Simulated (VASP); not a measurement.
The system is LuBi.

```xyz
2
Lattice="0.0000 3.1020 3.1020 3.1020 0.0000 3.1020 3.1020 3.1020 0.0000" Properties=species:S:1:pos:R:3 pbc="T T T"
Bi    0.0000    0.0000    0.0000
Lu    3.1020    3.1020    3.1020
```

The cell comes from a database or a generator and needn't be the stable form of this composition.

- Program: VASP 6.6.1
- Task: single point
- Functional: PBE
- Potentials or basis: VASP PAW PBE potentials, release 64 (Bi_d, Lu)
- Cutoff: 520 eV
- k mesh: 8 × 8 × 8
- Occupations: fermi-dirac, width 0.05 eV
- Spin: no spin polarisation

On this cell: pressure 1.0 GPa; largest force zero by symmetry; band gap on the k mesh none (metal or under the smearing width).

The same run follows on a disturbed copy (atoms moved at random, drawn with an rms of 0.05 Å):

```xyz
2
Lattice="0.0000 3.1020 3.1020 3.1020 0.0000 3.1020 3.1020 3.1020 0.0000" Properties=species:S:1:pos:R:3 pbc="T T T"
Bi   -0.0270    0.0260    0.0174
Lu    3.0948    3.1043    3.1539
```

**Question.** What does the disturbed cell give?

**Answer.** The energy (extrapolated to zero smearing) moves by +2.5 meV/atom; pressure 1.0 GPa; largest force 0.215 eV/Å; band gap on the k mesh none (metal or under the smearing width).

Forces on the atoms (eV/Å):
```
Bi   0.092 -0.110  0.160
Lu  -0.092  0.110 -0.160
```

Caveats: spin-orbit coupling is left out, which moves the levels of the heavy elements.

Timing: of two timed runs behind this (PBE single point; inputs of 2 atoms), the shorter took 50 s of wall time and the longer 6.2 min, on one MPI rank of Intel Xeon Platinum 8488C (Sapphire Rapids). Launch command: `mpirun -np 1 vasp_std > vasp.out`. The hosts were shared, so the times are rough.
